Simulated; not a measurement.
# CaTl: distorted cells

All numbers below come from DFT PBE, scalar-relativistic, plane waves, PAW.

Cutoff 420 eV; k points 12×12×12 on the computed 2-atom cell (Γ-centred); Gaussian smearing, width 0.10 eV; no spin polarisation.

Reference cell:

```
CELL_PARAMETERS angstrom
3.84700 0.00000 0.00000
0.00000 3.84700 0.00000
0.00000 0.00000 3.84700
ATOMIC_POSITIONS crystal
Ca 0.00000 0.00000 0.00000
Tl 0.50000 0.50000 0.50000
```

Each variant moves atoms of this cell by the vectors given, if any (Å), and then applies a symmetric strain (tensor components, Cartesian axes). The reference cell isn't relaxed at this level. Energies are per atom at zero smearing, counted from the lowest variant. Pressure is positive in compression.

1. strain (xx yy zz yz xz xy, %) 1.44 1.44 1.44 0.00 0.00 0.00
2. strain (xx yy zz yz xz xy, %) -3.99 -3.99 -3.99 0.00 0.00 0.00
3. strain (xx yy zz yz xz xy, %) 4.59 4.59 4.59 0.00 0.00 0.00
4. strain (xx yy zz yz xz xy, %) 3.61 3.61 3.61 0.00 0.00 0.00
5. strain (xx yy zz yz xz xy, %) -1.98 -1.98 -1.98 -1.00 1.00 1.00
6. strain (xx yy zz yz xz xy, %) 4.38 4.38 4.38 0.00 0.00 0.00

```json
{"variant": "1", "ΔE (meV/atom)": "0.0", "P (GPa)": "-0.05", "space group": "Pm-3m"}
{"variant": "2", "ΔE (meV/atom)": "89.0", "P (GPa)": "7.47", "space group": "Pm-3m"}
{"variant": "3", "ΔE (meV/atom)": "23.5", "P (GPa)": "-2.34", "space group": "Pm-3m"}
{"variant": "4", "ΔE (meV/atom)": "11.8", "P (GPa)": "-1.75", "space group": "Pm-3m"}
{"variant": "5", "ΔE (meV/atom)": "36.8", "P (GPa)": "4.08", "space group": "R-3m"}
{"variant": "6", "ΔE (meV/atom)": "20.7", "P (GPa)": "-2.22", "space group": "Pm-3m"}
```

Spin–orbit coupling is left out, which can shift energies with elements as heavy as these.

Run times: 6 timed runs behind this (PBE single point; inputs of 2 atoms) took 3.9 to 17 s of wall time each (median 5.4 s), on one thread (processor not recorded). Launch command: `dft run input.yaml --threads 1 --pin off --max-ram 1331MiB --backend cpu --events-out ev --progress --plain --runs-dir out`. The program was a development build.
